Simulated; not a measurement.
# CrAgO2 (R-3m): notebook, part 2 of 2

### Step 3. Single point, LDA, collinear spin, ferromagnetic start, 11.19 Å³/atom (volume scaled by 0.94)

input.yaml

```yaml
crystal:
  lattice:
    - [1.4620322673, 0.8441047231, 6.0440462908]
    - [-1.4620322673, 0.8441047231, 6.0440462908]
    - [0.0, -1.6882094461, 6.0440462908]
  atoms:
    - { symbol: Ag, position: [0.0, 0.0, 0.0] }
    - { symbol: Cr, position: [0.5, 0.5, 0.5], spin: 3.0 }
    - { symbol: O, position: [0.8881, 0.8881, 0.8881] }
    - { symbol: O, position: [0.1119, 0.1119, 0.1119] }
hamiltonian:
  xc: lda
  pseudopotentials: { kind: paw }
magnetization:
  spin_polarized: true
kpoints:
  mp_grid: { grid: [10, 10, 10] }
scf:
  occupations: { method: fermi_dirac, width: 0.05 }
output:
  forces: true
  stress: true
  eigenvalues: true
  write_density: true
  write_potential: true
  elf: true
  volumetric_format: npy
```

Potentials or basis: built-in PAW.

Launch:

```console
> dft run input.yaml --threads 2 --pin off --max-ram 5632MiB --backend cpu --events-out ev --progress --plain --runs-dir out
```

It took 9.2 s on 2 threads of AMD EPYC 7R43 (Zen 3), shared host; peak memory 0.57 GiB.

It converged, with:

| Property | Result |
| --- | --- |
| Free energy | -11891.8207 eV |
| Pressure | 1.4 GPa |
| Largest force | 0.526 eV/Å |
| Band gap on the k mesh | 0.33 eV, indirect (least direct gap 0.69 eV) |
| Net moment | 3.00 μB per cell |
| Absolute moment | 3.03 μB per cell |
| Site moments | Ag +0.02; Cr +2.33; O +0.02 μB |

Caveat: the pressure holds a Pulay correction of +0.8 GPa for the finite cutoff; a cell with one magnetic atom can't hold antiferromagnetic order, which such compounds often take; the PAW data sets come from PBE, with cores solved anew for the run's functional, which leaves a small shift of forces and pressure.

### Step 4. Single point, LDA, collinear spin, ferromagnetic start, 11.43 Å³/atom (volume scaled by 0.96)

input.yaml: that of step 3 with these lines changed.

```diff
@@ -2,5 +2,5 @@
   lattice:
-    - [1.4620322673, 0.8441047231, 6.0440462908]
-    - [-1.4620322673, 0.8441047231, 6.0440462908]
-    - [0.0, -1.6882094461, 6.0440462908]
+    - [1.4723286084, 0.8500493184, 6.0866113994]
+    - [-1.4723286084, 0.8500493184, 6.0866113994]
+    - [0.0, -1.7000986367, 6.0866113994]
   atoms:
```

Launch:

```console
> dft run input.yaml --threads 2 --pin off --max-ram 5632MiB --backend cpu --events-out ev --progress --plain --runs-dir out
```

Run time: 9 s. Hardware: 2 threads of AMD EPYC 7R43 (Zen 3), shared host; peak memory 0.57 GiB.

It converged, with:

* Free energy: -11891.8166 eV
* Pressure: -2.7 GPa
* Largest force: 0.613 eV/Å
* Band gap on the k mesh: 0.34 eV, indirect (least direct gap 0.72 eV)
* Net moment: 3.00 μB per cell
* Absolute moment: 3.04 μB per cell
* Site moments: Ag +0.02; Cr +2.35; O +0.02 μB

Caveat: the pressure holds a Pulay correction of +0.8 GPa for the finite cutoff; a cell with one magnetic atom can't hold antiferromagnetic order, which such compounds often take; the PAW data sets come from PBE, with cores solved anew for the run's functional, which leaves a small shift of forces and pressure.

### Step 5. Single point, LDA, collinear spin, ferromagnetic start, 11.66 Å³/atom (volume scaled by 0.98)

input.yaml: that of step 4 with these lines changed.

```diff
@@ -2,5 +2,5 @@
   lattice:
-    - [1.4723286084, 0.8500493184, 6.0866113994]
-    - [-1.4723286084, 0.8500493184, 6.0866113994]
-    - [0.0, -1.7000986367, 6.0866113994]
+    - [1.4824829197, 0.8559119128, 6.1285893563]
+    - [-1.4824829197, 0.8559119128, 6.1285893563]
+    - [0.0, -1.7118238254, 6.1285893563]
   atoms:
@@ -23,5 +23 @@
   eigenvalues: true
-  write_density: true
-  write_potential: true
-  elf: true
-  volumetric_format: npy
```

Launch:

```console
> dft run input.yaml --threads 2 --pin off --max-ram 5632MiB --backend cpu --events-out ev --progress --plain --runs-dir out
```

Run time: 7.7 s. Hardware: 2 threads of AMD EPYC 7R43 (Zen 3), shared host; peak memory 0.57 GiB.

Results (log left out):

- Free energy: -11891.7891 eV
- Pressure: -6.4 GPa
- Largest force: 0.694 eV/Å
- Band gap on the k mesh: 0.34 eV, indirect (least direct gap 0.69 eV)
- Net moment: 3.00 μB per cell
- Absolute moment: 3.05 μB per cell
- Site moments: Ag +0.02; Cr +2.37; O +0.01 μB

Caveat: the pressure holds a Pulay correction of +0.8 GPa for the finite cutoff; a cell with one magnetic atom can't hold antiferromagnetic order, which such compounds often take; the PAW data sets come from PBE, with cores solved anew for the run's functional, which leaves a small shift of forces and pressure.

### Step 6. Single point, LDA, collinear spin, ferromagnetic start, 11.90 Å³/atom

input.yaml: that of step 5 with these lines changed.

```diff
@@ -2,5 +2,5 @@
   lattice:
-    - [1.4824829197, 0.8559119128, 6.1285893563]
-    - [-1.4824829197, 0.8559119128, 6.1285893563]
-    - [0.0, -1.7118238254, 6.1285893563]
+    - [1.4925, 0.8616952768, 6.17]
+    - [-1.4925, 0.8616952768, 6.17]
+    - [0.0, -1.7233905535, 6.17]
   atoms:
```

Potentials or basis: built-in PAW.

Launch:

```console
> dft run input.yaml --threads 2 --pin off --max-ram 5632MiB --backend cpu --events-out ev --progress --plain --runs-dir out
```

Wall time 7.7 s (2 threads of AMD EPYC 7R43 (Zen 3), shared host); peak memory 0.57 GiB.

The run converged. Its results:

| Quantity | Value |
| --- | --- |
| Free energy | -11891.7410 eV |
| Pressure | -9.7 GPa |
| Largest force | 0.769 eV/Å |
| Band gap on the k mesh | 0.34 eV, indirect (least direct gap 0.66 eV) |
| Net moment | 3.00 μB per cell |
| Absolute moment | 3.06 μB per cell |
| Site moments | Ag +0.02; Cr +2.39; O +0.01 μB |

Caveat: the pressure holds a Pulay correction of +0.8 GPa for the finite cutoff; a cell with one magnetic atom can't hold antiferromagnetic order, which such compounds often take; the PAW data sets come from PBE, with cores solved anew for the run's functional, which leaves a small shift of forces and pressure.

### Step 7. Single point, LDA, collinear spin, ferromagnetic start, 12.14 Å³/atom (volume scaled by 1.02)

input.yaml: that of step 6 with these lines changed.

```diff
@@ -2,5 +2,5 @@
   lattice:
-    - [1.4925, 0.8616952768, 6.17]
-    - [-1.4925, 0.8616952768, 6.17]
-    - [0.0, -1.7233905535, 6.17]
+    - [1.502384394, 0.8674020343, 6.210862118]
+    - [-1.502384394, 0.8674020343, 6.210862118]
+    - [0.0, -1.7348040686, 6.210862118]
   atoms:
@@ -23 +23,5 @@
   eigenvalues: true
+  write_density: true
+  write_potential: true
+  elf: true
+  volumetric_format: npy
```

Launch:

```console
> dft run input.yaml --threads 2 --pin off --max-ram 5632MiB --backend cpu --events-out ev --progress --plain --runs-dir out
```

Wall time 9.9 s (2 threads of AMD EPYC 7R43 (Zen 3), shared host); peak memory 0.58 GiB.

It converged, with:

* Free energy: -11891.6744 eV
* Pressure: -12.6 GPa
* Largest force: 0.839 eV/Å
* Band gap on the k mesh: 0.34 eV, indirect (least direct gap 0.64 eV)
* Net moment: 3.00 μB per cell
* Absolute moment: 3.08 μB per cell
* Site moments: Ag +0.02; Cr +2.40; O +0.00 μB

Caveat: the pressure holds a Pulay correction of +0.7 GPa for the finite cutoff; a cell with one magnetic atom can't hold antiferromagnetic order, which such compounds often take; the PAW data sets come from PBE, with cores solved anew for the run's functional, which leaves a small shift of forces and pressure.

### Step 8. Single point, LDA, collinear spin, ferromagnetic start, 12.38 Å³/atom (volume scaled by 1.04)

input.yaml: that of step 7 with these lines changed.

```diff
@@ -2,5 +2,5 @@
   lattice:
-    - [1.502384394, 0.8674020343, 6.210862118]
-    - [-1.502384394, 0.8674020343, 6.210862118]
-    - [0.0, -1.7348040686, 6.210862118]
+    - [1.5121404102, 0.8730346729, 6.2511935216]
+    - [-1.5121404102, 0.8730346729, 6.2511935216]
+    - [0.0, -1.7460693457, 6.2511935216]
   atoms:
```

Launch:

```console
> dft run input.yaml --threads 2 --pin off --max-ram 5632MiB --backend cpu --events-out ev --progress --plain --runs-dir out
```

Run time: 11 s. Hardware: 2 threads of AMD EPYC 7R43 (Zen 3), shared host; peak memory 0.58 GiB.

It converged, with:

- Free energy: -11891.5918 eV
- Pressure: -15.2 GPa
- Largest force: 0.904 eV/Å
- Band gap on the k mesh: 0.34 eV, indirect (least direct gap 0.62 eV)
- Net moment: 3.00 μB per cell
- Absolute moment: 3.09 μB per cell
- Site moments: Ag +0.02; Cr +2.42; O -0.00 μB

Caveat: the pressure holds a Pulay correction of +0.7 GPa for the finite cutoff; a cell with one magnetic atom can't hold antiferromagnetic order, which such compounds often take; the PAW data sets come from PBE, with cores solved anew for the run's functional, which leaves a small shift of forces and pressure.

### Step 9. Single point, LDA, collinear spin, ferromagnetic start, 12.62 Å³/atom (volume scaled by 1.06)

input.yaml: that of step 8 with these lines changed.

```diff
@@ -2,5 +2,5 @@
   lattice:
-    - [1.5121404102, 0.8730346729, 6.2511935216]
-    - [-1.5121404102, 0.8730346729, 6.2511935216]
-    - [0.0, -1.7460693457, 6.2511935216]
+    - [1.5217721375, 0.8785955532, 6.2910111143]
+    - [-1.5217721375, 0.8785955532, 6.2910111143]
+    - [0.0, -1.7571911064, 6.2910111143]
   atoms:
```

Potentials or basis: built-in PAW.

Launch:

```console
> dft run input.yaml --threads 2 --pin off --max-ram 5632MiB --backend cpu --events-out ev --progress --plain --runs-dir out
```

Wall time 11 s (2 threads of AMD EPYC 7R43 (Zen 3), shared host); peak memory 0.56 GiB.

Results (log left out):

```
Free energy            : -11891.4946 eV
Pressure               : -17.5 GPa
Largest force          : 0.963 eV/Å
Band gap on the k mesh : 0.34 eV, indirect (least direct gap 0.60 eV)
Net moment             : 3.00 μB per cell
Absolute moment        : 3.10 μB per cell
Site moments           : Ag +0.02; Cr +2.44; O -0.01 μB
```

Caveat: the pressure holds a Pulay correction of +0.7 GPa for the finite cutoff; a cell with one magnetic atom can't hold antiferromagnetic order, which such compounds often take; the PAW data sets come from PBE, with cores solved anew for the run's functional, which leaves a small shift of forces and pressure.

### Step 10. Equation of state, LDA, collinear spin, ferromagnetic start

No new run: the results of the series are fitted here.

What came out:

```
Equilibrium volume                        : 11.27 Å³/atom
Bulk modulus at fixed shape and positions : 202 GPa
Pressure derivative of the bulk modulus   : 4.8
```

Energy against volume, from the lowest point:
| volume (Å³/atom) | energy (meV/atom) |
| --- | --- |
| 11.189 | 0.00 |
| 11.427 | 1.03 |
| 11.665 | 7.90 |
| 11.903 | 19.94 |
| 12.141 | 36.58 |
| 12.379 | 57.24 |
| 12.617 | 81.53 |

Caveat: the cell was scaled at fixed shape and fractional positions, which overstates the stiffness of a crystal with free parameters, most of all of layers and chains.
